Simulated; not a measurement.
**TaS2: trial inputs**

The task: vary one input for TaS2 at random, run each variation, and where one fails, undo its changes one group at a time.

Computed with an electronic-structure code (DFT PBE, scalar-relativistic, plane waves, PAW for the reference; the trials change it, as their inputs show, unless a step's input says otherwise).

7 further runs of the same task are left out: 2 that didn't finish, 5 set aside as unsound or not needed.

## (1) Starting point

It takes space group P-3m1 (No. 164, trigonal). The conventional cell has a = 3.383 Å, b = 3.383 Å, c = 6.168 Å, α = 90.00°, β = 90.00°, γ = 120.00°. Around Ta (site symmetry -3m) lie 6 S at 2.47 Å. S (site symmetry 3m) has 3 Ta at 2.47 Å as nearest neighbours.

Coordinates:

```xyz
3
Lattice="3.3829 0.0000 0.0000 -1.6914 2.9296 0.0000 0.0000 0.0000 6.1680" Properties=species:S:1:pos:R:3 pbc="T T T"
Ta    0.0000    0.0000    0.0000
S     1.6914    0.9765    4.6524
S     0.0000    1.9531    1.5156
```

Source of the structure: the Materials Project (structure only). It is taken as it stands there.

## (2) The reference input

The input, input.yaml:

```yaml
crystal:
  lattice:
    - [3.3828573416, 0.0, 0.0]
    - [-1.6914286708, 2.9296403952, 0.0]
    - [0.0, 0.0, 6.16797857]
  atoms:
    - { symbol: Ta, position: [0.0, 0.0, 0.0] }
    - { symbol: S, position: [0.66666667, 0.33333333, 0.75428212] }
    - { symbol: S, position: [0.33333333, 0.66666667, 0.24571788] }
basis:
  ecutwfc: 420
kpoints:
  mp_grid: { grid: [6, 6, 4] }
hamiltonian:
  xc: pbe
scf:
  occupations: { method: gaussian, width: 0.1 }
output:
  forces: true
  stress: true
  eigenvalues: true
```

It was run beforehand and gave: -3913.1523 eV/atom at zero smearing, pressure 1.44 GPa, largest force 0.140 eV/Å, no gap on the mesh, in 6 SCF cycles and 2.7 s.

These settings were drawn at random to show what each does; none of the numbers is a converged property of the crystal. Energies are extrapolated to zero smearing. Many trials also carry a cap on SCF cycles, which stays when other changes are undone.

## (3) Trial 1

The input, input.yaml:

```yaml
crystal:
  lattice:
    - [3.3828573416, 0.0, 0.0]
    - [-1.6914286708, 2.9296403952, 0.0]
    - [0.0, 0.0, 6.16797857]
  atoms:
    - { symbol: Ta, position: [0.0, 0.0, 0.0] }
    - { symbol: S, position: [0.6666666667, 0.3333333333, 0.75428212] }
    - { symbol: S, position: [0.3333333333, 0.6666666667, 0.24571788] }
basis:
  ecutwfc: 620
kpoints:
  mp_grid: { grid: [3, 3, 2], shift: [0.5, 0.5, 0.5] }
hamiltonian:
  xc: pbe
scf:
  occupations: { method: fermi_dirac, width: "1000 K" }
  mixing: { algorithm: broyden, ndim: 1, beta: 1.0, preconditioner: none }
  initial_density: { chi_scale: 0, normalization: atom }
  max_iter: 93
output:
  forces: true
  stress: true
  eigenvalues: false
```

On the command line:

```bash
dft run input.yaml --threads 1 --pin off --max-ram 1331MiB --backend cpu --events-out ev --progress --plain --runs-dir out
```

Standard output (excerpt; [...] marks lines left out):

```text
Warning: crystal.symmetry: narrowed to the stabiliser of the k-point mesh — unitary ops 12 → 4; excluded 8 operations that carry a point of the 3×3×2 mesh (shift [0.5, 0.5, 0.5]) off the mesh (the run samples exactly the mesh kpoints.mp_grid names, as under crystal.symmetry.detect: false, [...]
settings of this run that can trade accuracy for cost: output.eigenvalues: false. Do not mix this run's numbers with those of runs without the same settings; the input reference describes each key
Warning: RAYON_NUM_THREADS=1 ignored (pool sized by the plan → 1); use --threads N
[...]
Pseudopotentials: kind: paw
Pseudopotential: Ta, paw, valence charge 13, recommended cutoff 420 eV (normal), Ta.paw
Pseudopotential: S, paw, valence charge 6, recommended cutoff 420 eV (normal), S.paw
Functional definition: PBE
[...]
Crystal: 3 atoms, lattice volume = 61.128 Å³
Basis set: ecut = 620 eV, 2101 PW (Γ), exchange–correlation on 60×60×108 points (8 copies of the dense FFT grid, shifted against one another)
Bands: 17, of which v1, the nominal top of the filled ones, is band 13 counted from 1 (12 counted from 0)
Symmetry: 4 space group operations
k-points: 6 of 18
[...]
SCF iter   1: F=—  HF=-11739.959409 eV  |F-HF|=—  |Δ(HF+E_count)|=         —  Δρ=4.91e-2  dr2=1.94e0  ethr=3.10e-3  ⟨swp⟩=5.7  Hψ=570  notcnv=0
[...]
iteration 64: the SCF's residuals had fallen too slowly under its mixing. It goes on by minimising its free energy, and can end on another state than longer mixing would; under `scf.algorithm: density_mixing` no SCF does so, but by `scf.convergence.dm_fallback`
[...]
SCF iter  69: F=-11739.419805 eV  HF=-11739.419805 eV  |F-HF|=9.46e-11  |Δ(HF+E_count)|=  1.82e-12  Δρ=6.38e-7  dr2=2.02e-10  ethr=1.00e-12  ⟨swp⟩=1.0  Hψ=396  notcnv=0
[...]
SCF converged after 69 iterations
Free energy (F): -11739.419805 eV
[...]
E sigma→0 (E₀):  -11739.385128 eV
Entropy (-TS):   -0.069353 eV (-23.118 meV/atom)
Fermi energy:    9.779143 eV
[...]
--- Forces (eV/Å), atoms counted from 1 ---
  atom   1  Ta     0.00000000     0.00000000     0.00000000
  atom   2  S      0.11735160    -0.06775298    -0.21016221
  atom   3  S     -0.11735160     0.06775298     0.21016221
[...]
--- Stress (GPa, compression-positive) ---
        1.288763      -0.083651      -1.149864
       -0.083651       1.192172       0.663874
       -1.149864       0.663874       1.959033
  P = ⅓ Tr σ = 1.4800 GPa (14.800 kbar)
settings of this run that can trade accuracy for cost: output.eigenvalues: false. Do not mix this run's numbers with those of runs without the same settings; the input reference describes each key
```

Wall time 14 s (1 thread of an x86-64 CPU, shared host); peak memory 0.33 GiB.

The run converges in 69 SCF iterations on 6 irreducible k-points: energy 23.9 meV per atom above the reference, pressure 1.48 GPa, largest force 0.250 eV/Å. It warns that the mesh lowers the symmetry.

## (4) Trial 2

The input, input.yaml:

```yaml
crystal:
  lattice:
    - [3.3828573416, 0.0, 0.0]
    - [-1.6914286708, 2.9296403952, 0.0]
    - [0.0, 0.0, 6.16797857]
  atoms:
    - { symbol: Ta, position: [0.0, 0.0, 0.0] }
    - { symbol: S, position: [0.6666666667, 0.3333333333, 0.75428212] }
    - { symbol: S, position: [0.3333333333, 0.6666666667, 0.24571788] }
basis:
  ecutwfc: 440
  ecutrho_ratio: 12
kpoints:
  mp_grid: { grid: [3, 3, 2], shift: [0.5, 0.5, 0] }
hamiltonian:
  xc: pbe
scf:
  occupations: { method: gaussian, width: 0.1 }
  max_iter: 300
output:
  forces: true
  stress: true
  eigenvalues: true
```

On the command line:

```bash
dft run input.yaml --threads 1 --pin off --max-ram 1331MiB --backend cpu --events-out ev --progress --plain --runs-dir out
```

Standard output (excerpt; [...] marks lines left out):

```text
Warning: crystal.symmetry: narrowed to the stabiliser of the k-point mesh — unitary ops 12 → 4; excluded 8 operations that carry a point of the 3×3×2 mesh (shift [0.5, 0.5, 0]) off the mesh (the run samples exactly the mesh kpoints.mp_grid names, as under crystal.symmetry.detect: false, [...]
Warning: RAYON_NUM_THREADS=1 ignored (pool sized by the plan → 1); use --threads N
[...]
Pseudopotentials: kind: paw
Pseudopotential: Ta, paw, valence charge 13, recommended cutoff 420 eV (normal), Ta.paw
Pseudopotential: S, paw, valence charge 6, recommended cutoff 420 eV (normal), S.paw
Functional definition: PBE
[...]
Crystal: 3 atoms, lattice volume = 61.128 Å³
Basis set: ecut = 440 eV, 1275 PW (Γ), exchange–correlation on 90×90×150 points (8 copies of the dense FFT grid, shifted against one another)
Bands: 17, of which v1, the nominal top of the filled ones, is band 13 counted from 1 (12 counted from 0)
Symmetry: 4 space group operations
k-points: 8 of 18
[...]
SCF iter   1: F=—  HF=-11739.406872 eV  |F-HF|=—  |Δ(HF+E_count)|=         —  Δρ=9.31e-3  dr2=3.60e-2  ethr=1.77e-3  ⟨swp⟩=5.5  Hψ=755  notcnv=0
[...]
SCF iter   7: F=-11739.397298 eV  HF=-11739.397298 eV  |F-HF|=2.84e-9  |Δ(HF+E_count)|=   2.14e-8  Δρ=4.39e-6  dr2=9.13e-9  ethr=4.00e-10  ⟨swp⟩=6.0  Hψ=561  notcnv=0
[...]
SCF converged after 7 iterations
Free energy (F): -11739.397298 eV
[...]
E sigma→0 (E₀):  -11739.389843 eV
Entropy (-TS):   -0.014909 eV (-4.970 meV/atom)
Fermi energy:    9.719142 eV
[...]
--- Forces (eV/Å), atoms counted from 1 ---
  atom   1  Ta     0.00000000     0.00000000     0.00000000
  atom   2  S      0.09366598    -0.05407808    -0.27821490
  atom   3  S     -0.09366598     0.05407808     0.27821490
[...]
--- Stress (GPa, compression-positive) ---
        0.809908       0.019557      -1.042339
        0.019557       0.832490       0.601795
       -1.042340       0.601795       2.264714
  P = ⅓ Tr σ = 1.3024 GPa (13.024 kbar)
--- Band table (eV; the first three rows and the last of 8) ---
  k-point 0: bands = ["-59.1687", "-25.7481", "-25.7429", "-25.5533", "-4.1486", "-3.3988", "4.2956", "4.7116", "5.0414", "6.1074", "6.4864", "7.7169", "9.8238", "10.6433", "11.8818", "12.9928", "14.5526"]
[...]
```

Run time: 3.3 s. Hardware: 1 thread of an x86-64 CPU, shared host; peak memory 0.44 GiB.

The run converges in 7 SCF iterations on 8 irreducible k-points: energy 22.4 meV per atom above the reference, pressure 1.30 GPa, largest force 0.298 eV/Å, no gap on the mesh. It warns that the mesh lowers the symmetry.

## (5) Trial 3

The input, input.yaml:

```yaml
crystal:
  lattice:
    - [3.3828573416, 0.0, 0.0]
    - [-1.6914286708, 2.9296403952, 0.0]
    - [0.0, 0.0, 6.16797857]
  atoms:
    - { symbol: Ta, position: [0.0, 0.0, 0.0] }
    - { symbol: S, position: [0.6666666667, 0.3333333333, 0.75428212] }
    - { symbol: S, position: [0.3333333333, 0.6666666667, 0.24571788] }
basis:
  ecutwfc: "9 Ha"
kpoints:
  mp_grid: { grid: [6, 6, 4] }
hamiltonian:
  xc: pbe
scf:
  occupations: { method: fermi_dirac, width: 0.18 }
output:
  forces: true
  stress: true
  eigenvalues: true
```

On the command line:

```bash
dft run input.yaml --threads 1 --pin off --max-ram 1331MiB --backend cpu --events-out ev --progress --plain --runs-dir out
```

Standard output (excerpt; [...] marks lines left out):

```text
Warning: basis.ecutwfc = 244.902476213892 eV is below the records' recommended 420 eV, and the density's cutoff is lower with it unless basis.ecutrho_ratio is high enough to keep the records' density cutoff: compare with a run at a higher cutoff
Warning: RAYON_NUM_THREADS=1 ignored (pool sized by the plan → 1); use --threads N
band count auto-derived: 18 (N_el = 25.0; filled up to band 13; 17 by the electrons, moments and atoms)
[...]
Pseudopotentials: kind: paw
Pseudopotential: Ta, paw, valence charge 13, recommended cutoff 420 eV (normal), Ta.paw
Pseudopotential: S, paw, valence charge 6, recommended cutoff 420 eV (normal), S.paw
Functional definition: PBE
[...]
Crystal: 3 atoms, lattice volume = 61.128 Å³
Basis set: ecut = 244.902476213892 eV, 537 PW (Γ), exchange–correlation on 36×36×64 points (8 copies of the dense FFT grid, shifted against one another)
Bands: 18, of which v1, the nominal top of the filled ones, is band 13 counted from 1 (12 counted from 0)
Symmetry: 12 space group operations
[...]
SCF iter   1: F=—  HF=-11739.215065 eV  |F-HF|=—  |Δ(HF+E_count)|=         —  Δρ=5.35e-3  dr2=5.78e-3  ethr=1.77e-3  ⟨swp⟩=5.0  Hψ=2304  notcnv=0
[...]
SCF iter   6: F=-11739.214013 eV  HF=-11739.214013 eV  |F-HF|=1.02e-9  |Δ(HF+E_count)|=   6.35e-8  Δρ=4.06e-6  dr2=9.59e-9  ethr=4.00e-10  ⟨swp⟩=5.0  Hψ=1694  notcnv=0
[...]
SCF converged after 6 iterations
Free energy (F): -11739.214013 eV
[...]
E sigma→0 (E₀):  -11739.134997 eV
Entropy (-TS):   -0.158032 eV (-52.677 meV/atom)
Fermi energy:    9.657615 eV
[...]
--- Forces (eV/Å), atoms counted from 1 ---
  atom   1  Ta    -0.00000000     0.00000000     0.00000000
  atom   2  S      0.00000000     0.00000000    -0.18243410
  atom   3  S      0.00000000    -0.00000000     0.18243410
[...]
--- Stress (GPa, compression-positive) ---
        1.758644      -0.000000       0.000000
        0.000000       1.758644       0.000000
        0.000000       0.000000       2.226115
  P = ⅓ Tr σ = 1.9145 GPa (19.145 kbar)
--- Band table (eV; the first three rows and the last of 24) ---
  k-point 0: bands = ["-59.3062", "-25.7026", "-25.7026", "-25.7022", "-5.1608", "-3.4029", "3.0001", "5.6979", "5.6979", "8.0451", "8.8550", "8.8550", "9.7541", "9.7541", "9.8332", "13.5477", "13.5477", "14.6993"]
[...]
```

It took 2 s on 1 thread of an x86-64 CPU, shared host; peak memory 0.3 GiB.

The run converges in 6 SCF iterations on 24 irreducible k-points: energy 107 meV per atom above the reference, pressure 1.91 GPa, largest force 0.182 eV/Å, no gap on the mesh. It warns that the cutoff lies under the recommended one.

(Part 1 of 2 ends here.)
